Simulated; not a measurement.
# Sr3MgPtO6: field gradients as cell or settings change, part 2 of 3

Aim: follow the field gradients at the nuclei of Sr3MgPtO6 through further changes. The cell is a refined structure from the COD. Its positions were relaxed in an earlier run. Planned: atom 21 (O) moved by 0.10 Å; atom 22 (O) moved by 0.15 Å; all 2 Mg of one site replaced by Zn, ions relaxed.

DFT, PBE, plane-wave PAW, default files, scalar-relativistic. Earlier steps stand in the parts before.

**3. Atom 22 (O) moved by 0.15 Å**

File input.yaml:

```yaml
crystal:
  lattice:
    - [4.8216, 2.7837520579, 3.7037333333]
    - [-4.8216, 2.7837520579, 3.7037333333]
    - [0.0, -5.5675041158, 3.7037333333]
  atoms:
    - { symbol: Sr, position: [0.6156070908, 0.8843929092, 0.25] }
    - { symbol: Sr, position: [0.25, 0.6156070908, 0.8843929092] }
    - { symbol: Sr, position: [0.8843929092, 0.25, 0.6156070908] }
    - { symbol: Sr, position: [0.3843929092, 0.1156070908, 0.75] }
    - { symbol: Sr, position: [0.75, 0.3843929092, 0.1156070908] }
    - { symbol: Sr, position: [0.1156070908, 0.75, 0.3843929092] }
    - { symbol: Mg, position: [0.25, 0.25, 0.25] }
    - { symbol: Mg, position: [0.75, 0.75, 0.75] }
    - { symbol: Pt, position: [0.0, 0.0, 0.0] }
    - { symbol: Pt, position: [0.5, 0.5, 0.5] }
    - { symbol: O, position: [0.2898162993, 0.9641695406, 0.094026388] }
    - { symbol: O, position: [0.094026388, 0.2898162993, 0.9641695406] }
    - { symbol: O, position: [0.9641695406, 0.094026388, 0.2898162993] }
    - { symbol: O, position: [0.405973612, 0.5358304594, 0.2101837006] }
    - { symbol: O, position: [0.5358304594, 0.2101837006, 0.405973612] }
    - { symbol: O, position: [0.2101837006, 0.405973612, 0.5358304594] }
    - { symbol: O, position: [0.7101837006, 0.0358304594, 0.905973612] }
    - { symbol: O, position: [0.905973612, 0.7101837006, 0.0358304594] }
    - { symbol: O, position: [0.0358304594, 0.905973612, 0.7101837006] }
    - { symbol: O, position: [0.594026388, 0.4641695406, 0.7898162994] }
    - { symbol: O, position: [0.4641695406, 0.7898162994, 0.594026388] }
    - { symbol: O, position: [0.7800800274, 0.5906987771, 0.4436456921] }
kpoints:
  mp_grid: { grid: [3, 3, 3] }
scf:
  occupations: { method: fermi_dirac, width: 0.02 }
hamiltonian:
  xc: pbe
  pseudopotentials: { kind: paw }
output:
  forces: true
  stress: true
  populations: true
  efg:
    quadrupole_moments_barn: { Sr: 0.305, Mg: 0.1994, O: -0.02558 }
    contact_densities: true
```

The run is started by

```bash
$ dft run input.yaml --threads 1 --pin off --max-ram 3072MiB --backend cpu --events-out ev --progress --plain --runs-dir out
```

The log of the run:

```text
Warning: RAYON_NUM_THREADS=1 ignored (pool sized by the plan → 1); use --threads N
Sr, Pt: output.efg is read without spin–orbit coupling, which moves field gradients at and beside such atoms by some per cent and up to a factor of two; PAW files take it under magnetization.noncollinear and magnetization.spin_orbit
Engine: dft, aarch64-unknown-linux-gnu
Pseudopotentials: kind: paw
Pseudopotential: Sr, paw, valence charge 10, recommended cutoff 420 eV (normal), Sr.paw
Pseudopotential: Mg, paw, valence charge 10, recommended cutoff 420 eV (normal), Mg.paw
Pseudopotential: Pt, paw, valence charge 18, recommended cutoff 420 eV (normal), Pt.paw
Pseudopotential: O, paw, valence charge 6, recommended cutoff 420 eV (normal), O.paw
Functional definition: PBE
  parameter kappa = 0.804
  parameter beta = 0.06672455060314922
  exchange = pbe_x(kappa = kappa, mu = beta*pi^2/3)
  correlation = pbe_c(beta = beta)
Crystal: 22 atoms, lattice volume = 298.272 Å³
Basis set: ecut = 420 eV, 5851 PW (Γ), exchange–correlation on 90×90×90 points (8 copies of the dense FFT grid, shifted against one another)
Bands: 116, of which v1, the nominal top of the filled ones, is band 94 counted from 1 (93 counted from 0)
Symmetry: 1 space group operations
Space group: P1 (ITA 1), of the structure as read, at distance tolerance 6.7e-5 Å
k-points: 14 of 27 (time reversal used)
Non-local potential: Sr, projectors of the file, l = 0: 3, l = 1: 2, l = 2: 2
Non-local potential: Mg, projectors of the file, l = 0: 3, l = 1: 2, l = 2: 1
Non-local potential: Pt, projectors of the file, l = 0: 3, l = 1: 2, l = 2: 2, l = 3: 1
Non-local potential: O, projectors of the file, l = 0: 2, l = 1: 2, l = 2: 1
PAW form: soft (Blöchl's): semilocal exchange-correlation on the pseudo side does not see the compensation charge
PAW one-centre angular grid: Sr, 110 points (default); XC on 64 Gauss nodes
PAW one-centre angular grid: Mg, 110 points (default); XC on 64 Gauss nodes
PAW one-centre angular grid: Pt, 590 points (default); XC on 64 Gauss nodes
PAW one-centre angular grid: O, 110 points (default); XC on 64 Gauss nodes
Initial density: superposition of atomic densities (neutral atoms: chi_scale 0, normalization atom), corrected by the library's trained network
Initial wavefunctions: pseudopotential atomic-orbital guess
Functional: x = pbe(κ = 0.804, μ = 0.2195149727645171), c = pbe(β = 0.06672455060314922)
SCF iter   1: F=—  HF=-56987.810886 eV  |F-HF|=—  |Δ(HF+E_count)|=         —  Δρ=1.96e-3  dr2=9.76e-3  ethr=1.77e-3  ⟨swp⟩=9.0  Hψ=7756  notcnv=0  defer=36
preconditioner: auto → Resta (q_TF=auto, 2.526 Å⁻¹)  ε∞=4.4  [insulator: Δε(μ)=2.655 eV  Ē_g=13.978 eV  σ=0.020 eV  W_gap=1.00  n_scr=80 (ndim 8)  ℏωp=25.8 eV  f_vac=0.019  D(μ)=0.00/eV (n_scr^D=0)  ε∞_Penn≈4.4]
SCF iter   2: F=—  HF=-56987.827709 eV  |F-HF|=—  |Δ(HF+E_count)|=   1.68e-2  Δρ=1.11e-3  dr2=2.18e-3  ethr=5.19e-6  ⟨swp⟩=3.0  Hψ=4011  notcnv=0  defer=250
SCF iter   3: F=—  HF=-56987.828898 eV  |F-HF|=—  |Δ(HF+E_count)|=   1.19e-3  Δρ=5.50e-4  dr2=5.94e-4  ethr=1.16e-6  ⟨swp⟩=2.1  Hψ=2577  notcnv=0  defer=250
SCF iter   4: F=—  HF=-56987.829502 eV  |F-HF|=—  |Δ(HF+E_count)|=   6.03e-4  Δρ=1.89e-4  dr2=9.62e-5  ethr=3.16e-7  ⟨swp⟩=2.0  Hψ=2191  notcnv=0  defer=250
SCF iter   5: F=—  HF=-56987.829324 eV  |F-HF|=—  |Δ(HF+E_count)|=   1.78e-4  Δρ=8.54e-5  dr2=2.32e-5  ethr=5.12e-8  ⟨swp⟩=2.0  Hψ=2381  notcnv=0  defer=250
SCF iter   6: F=—  HF=-56987.829328 eV  |F-HF|=—  |Δ(HF+E_count)|=   4.25e-6  Δρ=2.70e-5  dr2=2.67e-6  ethr=1.23e-8  ⟨swp⟩=2.0  Hψ=1961  notcnv=0  defer=250
SCF iter   7: F=—  HF=-56987.829330 eV  |F-HF|=—  |Δ(HF+E_count)|=   2.00e-6  Δρ=2.92e-5  dr2=2.33e-6  ethr=1.42e-9  ⟨swp⟩=2.0  Hψ=2381  notcnv=0  defer=250
SCF iter   8: F=-56987.829330 eV  HF=-56987.829330 eV  |F-HF|=2.81e-8  |Δ(HF+E_count)|=   3.09e-7  Δρ=5.48e-6  dr2=9.08e-8  ethr=5.32e-11  ⟨swp⟩=12.2  Hψ=9538  notcnv=0
SCF 1 converged in 8 iterations: F = -56987.829330 eV  dr2 = 9.08e-8
SCF converged after 8 iterations
Free energy (F): -56987.829330 eV
Harris-Foulkes:  -56987.829330 eV  (|F-HF|=2.81e-8)
Internal energy: -56987.829330 eV  (E = F + TS)
E sigma→0 (E₀):  -56987.829330 eV
Fermi energy:    11.483431 eV
--- Per-component energies (eV) ---
  E_band       = -1495.022046
  E_kinetic    = 5018.974269
  E_local      = -15913.466638  (includes V_loc(G=0)·N_el)
  E_nonlocal   = 2375.931539
  E_hartree    = 5563.394060
  E_xc         = -2523.777002
  E_vxc        = -2805.242203  (∫ρ·V_xc dr)
  E_paw        = -37552.458335  (= ΣΔE_a)
  E_vpaw       = -1298.050023  (= ΣTr[D̂ρ^β])
  E_aug_tail   = 0.029595  (compensation charges beyond the density's cutoff)
  E_ewald      = -13956.456819
  E_smearing   = -0.000000  (= −TS)
  E_closure    = 0.000000  (closes the sum)
  Σ components = -56987.829330   (vs F -56987.829330, Δ=0.00e0)
--- Forces (eV/Å), atoms counted from 1 ---
  atom   1  Sr    -0.02354348     0.05027218    -0.04438834
  atom   2  Sr     0.03228814    -0.02798728     0.02172400
  atom   3  Sr    -0.00258934     0.03994765    -0.02797926
  atom   4  Sr     0.00109804     0.01285895     0.01827060
  atom   5  Sr     0.01965038     0.05615590    -0.09741294
  atom   6  Sr    -0.00212836    -0.00018134    -0.08243491
  atom   7  Mg    -0.00612702     0.00764375     0.02180976
  atom   8  Mg    -0.08649295    -0.03948970    -0.02185033
  atom   9  Pt    -0.00470420    -0.04188933    -0.00149718
  atom  10  Pt    -0.29143820    -0.01723671    -0.69563384
  atom  11  O     -0.02862464    -0.01422556    -0.00017510
  atom  12  O      0.02202442     0.00713510     0.01669903
  atom  13  O      0.03779176     0.02442118     0.01048922
  atom  14  O     -0.04304132    -0.08016255    -0.05714867
  atom  15  O     -0.03955551    -0.02352442    -0.00289103
  atom  16  O     -0.09066867    -0.19266992    -0.01790500
  atom  17  O      0.04954513     0.03053742    -0.06132152
  atom  18  O     -0.01158301     0.15025013    -0.02705110
  atom  19  O      0.00732929    -0.02087169    -0.17503496
  atom  20  O      0.06604633     0.19721891     0.11860528
  atom  21  O      0.05239426     0.01259370     0.07587535
  atom  22  O      0.34237053    -0.13067431     1.02922913
  max |Σ_I F_I| component: 1.22e-4 eV/Å
--- Stress (GPa, compression-positive) ---
        2.718753       0.136877       0.201608
        0.136877       2.797092       0.164357
        0.201608       0.164357       3.628394
  P = ⅓ Tr σ = 3.0481 GPa (30.481 kbar)
--- PAW observables at the nuclei: V_zz in 10²¹ V/m², potentials from the cell's mean, atoms counted from 1 ---
  atom   1  Sr V_zz =    +4.259952   η = 0.3151   by run symmetry: allowed   C_q = +31.4166 MHz
            electrostatic potential = -5513.034307 V   contact ρ = 401064.431666 e/Å³
  atom   2  Sr V_zz =    +3.700848   η = 0.2736   by run symmetry: allowed   C_q = +27.2933 MHz
            electrostatic potential = -5512.952169 V   contact ρ = 401064.418996 e/Å³
  atom   3  Sr V_zz =    +3.944949   η = 0.0307   by run symmetry: allowed   C_q = +29.0935 MHz
            electrostatic potential = -5512.896753 V   contact ρ = 401064.328733 e/Å³
  atom   4  Sr V_zz =    +3.779853   η = 0.2301   by run symmetry: allowed   C_q = +27.8759 MHz
            electrostatic potential = -5512.946293 V   contact ρ = 401064.374533 e/Å³
  atom   5  Sr V_zz =    +3.813669   η = 0.7409   by run symmetry: allowed   C_q = +28.1253 MHz
            electrostatic potential = -5513.103384 V   contact ρ = 401064.581179 e/Å³
  atom   6  Sr V_zz =    +3.594542   η = 0.4790   by run symmetry: allowed   C_q = +26.5093 MHz
            electrostatic potential = -5512.902791 V   contact ρ = 401064.272476 e/Å³
  atom   7  Mg V_zz =    -1.186674   η = 0.0043   by run symmetry: allowed   C_q = -5.7215 MHz
            electrostatic potential = -1107.044859 V   contact ρ = 7796.365166 e/Å³
  atom   8  Mg V_zz =    -1.246700   η = 0.4368   by run symmetry: allowed   C_q = -6.0109 MHz
            electrostatic potential = -1106.844760 V   contact ρ = 7796.357457 e/Å³
  atom   9  Pt V_zz =    +1.884490   η = 0.3179   by run symmetry: allowed
            electrostatic potential = -16111.551349 V   contact ρ = 12084491.155217 e/Å³
  atom  10  Pt V_zz =    -4.152550   η = 0.4232   by run symmetry: allowed
            electrostatic potential = -16111.603113 V   contact ρ = 12084492.459840 e/Å³
  atom  11  O  V_zz =   +11.113975   η = 0.1343   by run symmetry: allowed   C_q = -6.8742 MHz
            electrostatic potential = -626.690510 V   contact ρ = 2157.475845 e/Å³
  atom  12  O  V_zz =   +11.120130   η = 0.1425   by run symmetry: allowed   C_q = -6.8780 MHz
            electrostatic potential = -626.697671 V   contact ρ = 2157.464424 e/Å³
  atom  13  O  V_zz =   +11.229062   η = 0.1387   by run symmetry: allowed   C_q = -6.9454 MHz
            electrostatic potential = -626.681365 V   contact ρ = 2157.466931 e/Å³
  atom  14  O  V_zz =   +11.152885   η = 0.1321   by run symmetry: allowed   C_q = -6.8983 MHz
            electrostatic potential = -626.721159 V   contact ρ = 2157.472632 e/Å³
  atom  15  O  V_zz =   +11.129311   η = 0.1449   by run symmetry: allowed   C_q = -6.8837 MHz
            electrostatic potential = -626.708437 V   contact ρ = 2157.473394 e/Å³
  atom  16  O  V_zz =   +10.601296   η = 0.1419   by run symmetry: allowed   C_q = -6.5571 MHz
            electrostatic potential = -626.727282 V   contact ρ = 2157.365315 e/Å³
  atom  17  O  V_zz =   +11.132123   η = 0.1334   by run symmetry: allowed   C_q = -6.8855 MHz
            electrostatic potential = -626.693887 V   contact ρ = 2157.464392 e/Å³
  atom  18  O  V_zz =   +11.169141   η = 0.1543   by run symmetry: allowed   C_q = -6.9084 MHz
            electrostatic potential = -626.707896 V   contact ρ = 2157.504846 e/Å³
  atom  19  O  V_zz =   +10.850416   η = 0.1721   by run symmetry: allowed   C_q = -6.7112 MHz
            electrostatic potential = -626.608063 V   contact ρ = 2157.454483 e/Å³
  atom  20  O  V_zz =   +10.846212   η = 0.1670   by run symmetry: allowed   C_q = -6.7086 MHz
            electrostatic potential = -626.655344 V   contact ρ = 2157.464587 e/Å³
  atom  21  O  V_zz =   +10.945039   η = 0.1545   by run symmetry: allowed   C_q = -6.7697 MHz
            electrostatic potential = -626.672230 V   contact ρ = 2157.457265 e/Å³
  atom  22  O  V_zz =   +11.101084   η = 0.1408   by run symmetry: allowed   C_q = -6.8663 MHz
            electrostatic potential = -626.676165 V   contact ρ = 2157.371820 e/Å³
--- Band table (eV; the first three rows and the last of 14) ---
  k-point 0: bands = ["-88.8735", "-88.8438", "-63.7535", "-63.5726", "-43.1900", "-43.1489", "-43.0116", "-43.0077", "-43.0038", "-42.9809", "-30.5279", "-30.5151", "-30.4956", "-30.3397", "-30.3396", "-30.3187", "-22.9983", "-22.9517", "-22.9151", "-22.8834", "-22.8426", "-22.7739", "-7.9289", "-7.6455", "-7.5888", "-7.5726", "-7.3339", "-7.2076", "-7.1642", "-7.0345", "-7.0144", "-6.8516", "-6.8080", "-6.7916", "-5.1429", "-5.0986", "-5.0782", "-5.0652", "-5.0093", "-4.8923", "-4.8024", "-4.7937", "-4.7733", "-4.7434", "-4.6786", "-4.6373", "-4.5902", "-4.4457", "-4.4401", "-4.4026", "-4.3775", "-4.3195", "4.2725", "4.6238", "4.6503", "4.7304", "4.7532", "4.7772", "4.8926", "5.2374", "5.2438", "5.5279", "5.5379", "5.6332", "5.7393", "6.5429", "6.5582", "6.7901", "7.3411", "7.3730", "7.5146", "7.5321", "7.5668", "8.0824", "8.1263", "8.3164", "8.3781", "8.4276", "8.4668", "8.4884", "8.5004", "8.5096", "8.5720", "8.6294", "8.6580", "8.8251", "8.9375", "8.9525", "9.1995", "9.3462", "9.3624", "9.9063", "9.9281", "10.1750", "12.8375", "12.8571", "12.8804", "13.0056", "13.6083", "14.7620", "15.5713", "15.6304", "16.0454", "16.3101", "16.3741", "16.4135", "16.4343", "16.6467", "16.6881", "17.1330", "17.1542", "17.2376", "17.3429", "17.4126", "17.4857", "17.5626"]
  k-point 1: bands = ["-88.8735", "-88.8438", "-63.7535", "-63.5726", "-43.1900", "-43.1489", "-43.0116", "-43.0077", "-43.0038", "-42.9809", "-30.5279", "-30.5151", "-30.4956", "-30.3397", "-30.3396", "-30.3187", "-22.9871", "-22.9523", "-22.9224", "-22.8851", "-22.8428", "-22.7755", "-7.9468", "-7.8056", "-7.5442", "-7.5013", "-7.3504", "-7.2385", "-7.0677", "-6.9923", "-6.9804", "-6.8634", "-6.8093", "-6.7769", "-5.1635", "-5.1198", "-5.0746", "-5.0312", "-4.9782", "-4.8798", "-4.8405", "-4.8169", "-4.7760", "-4.7372", "-4.7039", "-4.6096", "-4.5531", "-4.5165", "-4.4584", "-4.4311", "-4.3566", "-4.3353", "4.4317", "4.6445", "4.6774", "4.7206", "4.7673", "4.8498", "4.9767", "5.1928", "5.3028", "5.3650", "5.4182", "5.4428", "6.1875", "6.6322", "6.7672", "6.9397", "7.1292", "7.2366", "7.4547", "7.5100", "7.5586", "7.7695", "7.8544", "8.0760", "8.1750", "8.3460", "8.3811", "8.3962", "8.5448", "8.6132", "8.6444", "8.6757", "8.6833", "8.7462", "8.7960", "8.9240", "9.5060", "9.5596", "9.6571", "9.8458", "9.9091", "9.9757", "12.8483", "12.9280", "12.9324", "13.0228", "14.3858", "14.9466", "15.2737", "15.3430", "15.8052", "15.9225", "16.3592", "16.4787", "16.6280", "16.7553", "16.8788", "16.9817", "17.2881", "17.3437", "17.3869", "17.4307", "17.6093", "17.8108"]
  k-point 2: bands = ["-88.8735", "-88.8438", "-63.7535", "-63.5726", "-43.1900", "-43.1489", "-43.0116", "-43.0077", "-43.0038", "-42.9809", "-30.5279", "-30.5151", "-30.4956", "-30.3397", "-30.3396", "-30.3187", "-22.9860", "-22.9623", "-22.9081", "-22.8918", "-22.8370", "-22.7800", "-7.9464", "-7.8059", "-7.5403", "-7.4964", "-7.3415", "-7.2569", "-7.0689", "-7.0007", "-6.9789", "-6.8712", "-6.7989", "-6.7706", "-5.1854", "-5.1281", "-5.0698", "-4.9985", "-4.9870", "-4.8850", "-4.8436", "-4.8015", "-4.7746", "-4.7152", "-4.7054", "-4.6324", "-4.5452", "-4.5251", "-4.4645", "-4.4402", "-4.3646", "-4.3165", "4.4320", "4.6394", "4.6782", "4.7163", "4.7846", "4.8399", "4.9770", "5.2086", "5.3023", "5.3405", "5.4300", "5.4451", "6.1772", "6.6265", "6.7686", "6.9470", "7.1184", "7.2616", "7.4686", "7.5129", "7.5430", "7.7626", "7.8803", "8.0715", "8.2242", "8.3001", "8.3845", "8.4080", "8.5431", "8.5800", "8.6324", "8.6695", "8.6843", "8.7439", "8.8007", "8.9196", "9.4987", "9.5575", "9.6599", "9.8663", "9.8902", "9.9833", "12.8324", "12.8986", "12.9448", "13.0518", "14.4003", "14.9232", "15.2498", "15.4109", "15.8148", "15.8949", "16.4011", "16.4638", "16.6442", "16.7563", "16.8552", "16.9814", "17.2901", "17.3119", "17.3754", "17.4586", "17.6376", "17.7708"]
  k-point 13: bands = ["-88.8735", "-88.8438", "-63.7535", "-63.5726", "-43.1900", "-43.1489", "-43.0116", "-43.0077", "-43.0038", "-42.9809", "-30.5279", "-30.5151", "-30.4956", "-30.3397", "-30.3396", "-30.3187", "-22.9693", "-22.9546", "-22.9196", "-22.8978", "-22.8417", "-22.7825", "-8.0310", "-7.9467", "-7.4161", "-7.3434", "-7.3297", "-7.2353", "-7.1891", "-7.0436", "-6.8841", "-6.8446", "-6.8273", "-6.6847", "-5.1401", "-5.0383", "-5.0258", "-4.9922", "-4.9502", "-4.9329", "-4.8978", "-4.8559", "-4.8257", "-4.7620", "-4.7457", "-4.6765", "-4.6103", "-4.5133", "-4.4567", "-4.4342", "-4.3581", "-4.3087", "4.6094", "4.6831", "4.7458", "4.7933", "4.8180", "4.8568", "5.0723", "5.1128", "5.2756", "5.3774", "5.4160", "5.5248", "6.4414", "6.5767", "6.8848", "6.9307", "7.0190", "7.0390", "7.2968", "7.4300", "7.5412", "7.6365", "7.7561", "7.9196", "8.0536", "8.1017", "8.1527", "8.2059", "8.3445", "8.4125", "8.6702", "8.6981", "8.8265", "8.8912", "8.9490", "9.0228", "9.4933", "9.6627", "9.7607", "9.9049", "9.9324", "10.0238", "13.0041", "13.0337", "13.1077", "13.2001", "14.7515", "14.8946", "15.2006", "15.3137", "15.6922", "15.9261", "16.4368", "16.5536", "16.6300", "16.7350", "16.9830", "17.0110", "17.1516", "17.2351", "17.3116", "17.5591", "17.9115", "17.9262"]
--- Löwdin populations: 22 sites ---
  site symbol       q [e]
     0     Sr      8.3147
     1     Sr      8.3152
     2     Sr      8.3158
     3     Sr      8.3143
     4     Sr      8.3146
     5     Sr      8.3157
     6     Mg      8.4768
     7     Mg      8.4814
     8     Pt     16.7017
     9     Pt     16.6904
    10      O      7.1230
    11      O      7.1239
    12      O      7.1220
    13      O      7.1213
    14      O      7.1224
    15      O      7.1323
    16      O      7.1240
    17      O      7.1212
    18      O      7.1247
    19      O      7.1255
    20      O      7.1249
    21      O      7.1165
  spilling = 0.012115 (of n_electrons = 188.000000)
```

Run time: 1.7 min. Hardware: 1 thread of Arm Neoverse V1, shared host; peak memory 0.71 GiB.

At the end: gap on the mesh 2.65 eV, largest force 1.093 eV/Å, pressure 3.0 GPa.

What changed since step 1 (V_zz in 10²¹ V/m²; 12 of 22 rows, with the four largest changes of size):

```csv
site,atoms,"V_zz, PBE relaxed","V_zz, moved","η, PBE relaxed","η, moved"
Sr,1,3.71,4.26,0.25,0.32
Sr,2,3.71,3.70,0.25,0.27
Sr,3,3.71,3.94,0.25,0.03
Sr,4,3.71,3.78,0.25,0.23
Sr,5,3.71,3.81,0.25,0.74
Sr,6,3.71,3.59,0.25,0.48
Mg,7,-1.18,-1.19,0.00,0.00
Mg,8,-1.18,-1.25,0.00,0.44
Pt,9,1.69,1.88,0.00,0.32
Pt,10,1.69,-4.15,0.00,0.42
O,16,11.11,10.60,0.14,0.14
O,20,11.11,10.85,0.14,0.17
```

The sizes of the gradients above 0.15 moved by 1.7 % in the median, over a factor of two at the site that moves most (small gradients counted from 0.15; Pt, 1.69 to -4.15), with a change of sign at Pt.

(Continued in part 3 of 3.)
